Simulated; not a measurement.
**NMR crystallography of CaBr2 with iodine replacing Br: given against relaxed positions**

Start: a supercell of CaBr2 (rutile type, P4_2/mnm) built from a computed structure from the Materials Project (it need not be an observed phase), with all atoms left at the host's positions.

Space group Pmm2 (No. 25); a = 9.6281, b = 13.1396, c = 9.6281 Å.

| site | Wyckoff | site symmetry | x | y | z |
| --- | --- | --- | --- | --- | --- |
| Ca1 | 2g | m.. | 0.0000 | 0.8333 | 0.0000 |
| Ca3 | 1b | mm2 | 0.0000 | 0.5000 | 0.0000 |
| Ca4 | 2h | m.. | 0.5000 | 0.8333 | 0.5000 |
| Ca6 | 1d | mm2 | 0.5000 | 0.5000 | 0.5000 |
| Ca7 | 1c | mm2 | 0.5000 | 0.0000 | 0.0000 |
| Ca8 | 2h | m.. | 0.5000 | 0.3333 | 0.0000 |
| Ca10 | 1a | mm2 | 0.0000 | 0.0000 | 0.5000 |
| Ca11 | 2g | m.. | 0.0000 | 0.3333 | 0.5000 |
| I | 1c | mm2 | 0.5000 | 0.0000 | 0.3023 |
| Br14 | 2h | m.. | 0.5000 | 0.3333 | 0.3023 |
| Br16 | 1a | mm2 | 0.0000 | 0.0000 | 0.8023 |
| Br17 | 2g | m.. | 0.0000 | 0.3333 | 0.8023 |
| Br19 | 4i | 1 | 0.6977 | 0.8333 | 0.0000 |
| Br21 | 2f | .m. | 0.6977 | 0.5000 | 0.0000 |
| Br22 | 4i | 1 | 0.1977 | 0.8333 | 0.5000 |
| Br24 | 2f | .m. | 0.1977 | 0.5000 | 0.5000 |
| Br31 | 1c | mm2 | 0.5000 | 0.0000 | 0.6977 |
| Br32 | 2h | m.. | 0.5000 | 0.3333 | 0.6977 |
| Br34 | 1a | mm2 | 0.0000 | 0.0000 | 0.1977 |
| Br35 | 2g | m.. | 0.0000 | 0.3333 | 0.1977 |

One atom of each set is listed; the run and its k-mesh use a cell of 36 atoms with edges of 9.63, 9.63, 13.14 Å.

The numbers come from a DFT calculation (PBE, plane waves and PAW, scalar-relativistic, 420 eV cutoff, Γ-centred 2×2×2 k-points, Fermi–Dirac smearing 0.01 eV).

The largest force at the start is 0.78 eV/Å. Relaxing the ions at fixed cell moves them by 0.180 Å at most (atom 7, Ca) and 0.057 Å rms.

| site | moved (Å) | first shell before | first shell after | V_zz before (10²¹ V/m²) | η before |
| --- | --- | --- | --- | --- | --- |
| Ca4 | 0.125 | 1 I at 2.90 Å, 5 Br at 2.90–2.91 Å | 5 Br at 2.85–2.92 Å, 1 I at 3.07 Å | -1.00 | 0.14 |
| Ca6 | 0.003 | 6 Br at 2.90–2.91 Å | 6 Br at 2.88–2.91 Å | -0.63 | 0.26 |
| Ca7 | 0.180 | 5 Br at 2.90–2.91 Å, 1 I at 2.91 Å | 5 Br at 2.81–2.91 Å, 1 I at 3.03 Å | 0.72 | 0.26 |
| I | 0.063 | 3 Ca at 2.90–2.91 Å | 3 Ca at 3.03–3.07 Å | -13.93 | 0.42 |
| Br14 | 0.023 | 3 Ca at 2.90–2.91 Å | 3 Ca at 2.88–2.90 Å | -12.31 | 0.48 |
| Br19 | 0.072 | 3 Ca at 2.90–2.91 Å | 3 Ca at 2.90–2.91 Å | -12.28 | 0.50 |
| Br22 | 0.036 | 3 Ca at 2.90–2.91 Å | 3 Ca at 2.89–2.92 Å | -12.27 | 0.48 |
| Br31 | 0.078 | 3 Ca at 2.90–2.91 Å | 3 Ca at 2.81–2.88 Å | -12.04 | 0.50 |
| Br32 | 0.078 | 3 Ca at 2.90–2.91 Å | 3 Ca at 2.85–2.90 Å | -12.21 | 0.51 |
| Br34 | 0.002 | 3 Ca at 2.90–2.91 Å | 3 Ca at 2.91–2.92 Å | -12.13 | 0.50 |

Q: What are V_zz and η after the relaxation?

A: 

```json
{"site": "Ca4", "V_zz after": "-0.80", "η after": "0.15", "change of V_zz": "+0.20"}
{"site": "Ca6", "V_zz after": "-0.56", "η after": "0.41", "change of V_zz": "+0.07"}
{"site": "Ca7", "V_zz after": "0.89", "η after": "0.72", "change of V_zz": "+0.17"}
{"site": "I", "V_zz after": "-17.69", "η after": "0.38", "change of V_zz": "-3.76"}
{"site": "Br14", "V_zz after": "-12.01", "η after": "0.61", "change of V_zz": "+0.30"}
{"site": "Br19", "V_zz after": "-12.31", "η after": "0.50", "change of V_zz": "-0.03"}
{"site": "Br22", "V_zz after": "-12.32", "η after": "0.49", "change of V_zz": "-0.05"}
{"site": "Br31", "V_zz after": "-11.46", "η after": "0.14", "change of V_zz": "+0.58"}
{"site": "Br32", "V_zz after": "-12.01", "η after": "0.57", "change of V_zz": "+0.20"}
{"site": "Br34", "V_zz after": "-12.39", "η after": "0.50", "change of V_zz": "-0.26"}
```

The largest change of V_zz is on I, from -13.93 to -17.69. In per cent, |V_zz| changes by -20 to +23 on Ca, +27 on I, -5 to +2 on Br (all sites that start above 0.5). Where |V_zz| stays above 0.1 and the axes keep their order, η moves most on Ca7, from 0.26 to 0.72. On Ca6 V_xx and V_yy change places (or their axes turn by over 50°), so the two values of η hide a larger change. The table leaves out 10 of the 20 sites, with |V_zz| up to 12.38; their tensors move by 0.19 at most along any direction. The statements above cover all sites. The host's own positions weren't relaxed first, so part of the change far from the defect can be the host's relaxation.

The defect repeats with the cell of 36 atoms, so it feels its images: sites between two images don't show the values beside a lone defect, and zeros or small values of η there can come from the images' arrangement. Br and Ca carry a gradient in the pure host already, so the values there aren't the defect's effect alone. Without spin–orbit coupling the gradients at and beside I can be off by some per cent, at some sites by more.
Before: The neighbours have not yet relaxed around the defect (largest force 0.78 eV/Å), so a real crystal will differ.
After: The relaxation keeps the site symmetry mm2 of the start, so the impurity can move only along its axis; a start off the site could end lower.

Of two timed runs behind this (inputs of 36 atoms), the shorter took 54 s of wall time and the longer 85 s, on 4 threads of Intel Xeon Platinum 8488C (Sapphire Rapids). Launch command: `dft run input.yaml --threads 4 --pin off --max-ram 8192MiB --backend cpu --events-out ev --progress --plain --runs-dir out`. The machines were shared, so the times are rough. The program was a development build.
